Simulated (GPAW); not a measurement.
Runs of GPAW 26.7.0 on ZnS. Symmetry: F-43m, No. 216, cubic system. Conventional cell: a = 5.404 Å, b = 5.404 Å, c = 5.404 Å, α = 90.00°, β = 90.00°, γ = 90.00°. Zn (site symmetry -43m) is surrounded by 4 S at 2.34 Å. Around S (site symmetry -43m) lie 4 Zn at 2.34 Å. 

```csv
task,level,potentials or basis,cell,k mesh,cutoff (eV),smearing,band path,band points,optimizer,fmax,max steps,gap on the mesh (eV),pressure (GPa),relaxed volume (Å³/atom)
band structure,LDA,"the program's PAW data sets (release 1.2.1) made for this functional, pw",as given,9 × 9 × 9,600,fermi-dirac 0.05 eV,"GXWKGLUWLK,UX",80,-,-,-,1.86,(b),-
relaxation of cell and atoms,PBEsol+D3(BJ),"PAW data sets generated in the run's folder for this functional, pw",relaxed,9 × 9 × 9,600,fermi-dirac 0.05 eV,-,-,BFGS,0.02 eV/Å,60,(a),0.0,18.69
band structure,C09-vdW,"GPAW PAW data sets (gpaw-data 1.2.1), pw",as given,7 × 7 × 7,600,fermi-dirac 0.05 eV,"GXWKGLUWLK,UX",60,-,-,-,2.07,-,-
single point,RPBE,"the program's PAW data sets (release 1.2.1) made for this functional, pw",as given,9 × 9 × 9,600,gaussian 0.05 eV,-,-,-,-,-,2.27,4.5,-
phonons,r2SCAN,"GPAW PAW data sets (gpaw-data 1.2.1), newer versions, pw",relaxed,9 × 9 × 9,510,fermi-dirac 0.05 eV,-,-,-,-,-,2.74,0.0,-
relaxation of cell and atoms,LDA,"the program's PAW data sets (release 1.2.1) made for this functional, pw",relaxed,9 × 9 × 9,600,fermi-dirac 0.05 eV,-,-,BFGS,0.05 eV/Å,100,2.17,0.4,18.40
band structure,M06-L,"GPAW PAW data sets (gpaw-data 1.2.1), pw",as given,7 × 7 × 7,600,fermi-dirac 0.05 eV,"GXWKGLUWLK,UX",100,-,-,-,(d),(c),-
band structure,GLLB-SC,"the program's PAW data sets (release 1.2.1) made for this functional, pw",as given,7 × 7 × 7,600,fermi-dirac 0.05 eV,"GXWKGLUWLK,UX",80,-,-,-,3.59,-,-
```

Alike in all rows: no spin polarisation.

Question: Fill in the values left out.

Answer: (a) 2.20; (b) -4.9; (c) 1.4; (d) 2.47.

Caveats: an odd mesh through Γ misses points on the zone boundary, where band edges often lie (some runs); the PAW data sets were made with another functional, which shifts forces and pressure a little (some runs); the real-space grid changes only in steps as the cell moves (some runs); the cutoff is short for stress and forces, so pressures can be off by a GPa or more (some runs); the LO-TO splitting is left out (some runs); the GLLB-SC gap is the Kohn-Sham gap of the path plus the derivative discontinuity (some runs); a model potential gives levels but no total energy (some runs).

Not every run made on this cell is shown here.

Cost: 8 timed runs behind this took 16 s to 9.2 min of wall time each (median 53 s), on one thread of various Arm Neoverse and Intel Xeon processors. For example: RPBE single point (2 atoms), 16 s; C09-vdW band structure (2 atoms), 27 s; LDA band structure (2 atoms), 50 s; LDA cell relaxation (2 atoms), 55 s; M06-L band structure (2 atoms), 3.2 min; r2SCAN phonon run, 9.2 min. This isn't a like-for-like benchmark. The hosts were shared with other jobs, which can slow a run.
